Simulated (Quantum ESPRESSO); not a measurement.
# SrC2: zone-centre phonons and dielectric response under several settings

```xyz
3
Lattice="-2.0572 2.0572 3.3830 2.0572 -2.0572 3.3830 2.0572 2.0572 -3.3830" Properties=species:S:1:pos:R:3 pbc="T T T"
Sr    0.0000    0.0000    0.0000
C     0.0000    0.0000    3.9784
C     0.0000    0.0000    2.7876
```

All runs used Quantum ESPRESSO 7.5; potentials PseudoDojo 0.4.1 SR PBE standard; k mesh 4 × 4 × 4, shifted; relaxed cell; no spin polarisation; cutoff 1116 eV; occupations smeared at first, fixed for the response.

| level | volume (Å³/atom) | lowest optical mode without the field (cm⁻¹) | highest optical mode without the field (cm⁻¹) | ε∞ (mean) |
| --- | --- | --- | --- | --- |
| PBE | ? | ? | ? | ? |
| PW91 | 19.18 | 180 | 1859 | 3.55 |

Question: What stands in the row left open?

Answer: Volume 19.25 Å³/atom; lowest optical mode without the field 179 cm⁻¹; highest optical mode without the field 1858 cm⁻¹; ε∞ 3.54.

Caveats: the potentials were made for another functional, which shifts forces and pressure (some runs).

Wall time of the runs: PW91 phonon run, 8.6 min; PBE phonon run, 8.9 min. They ran on 4 MPI ranks of Intel Xeon at 2.5 GHz (Skylake/Cascade Lake). Each time covers all that its run computed. The hosts were shared with other jobs, which can slow a run.
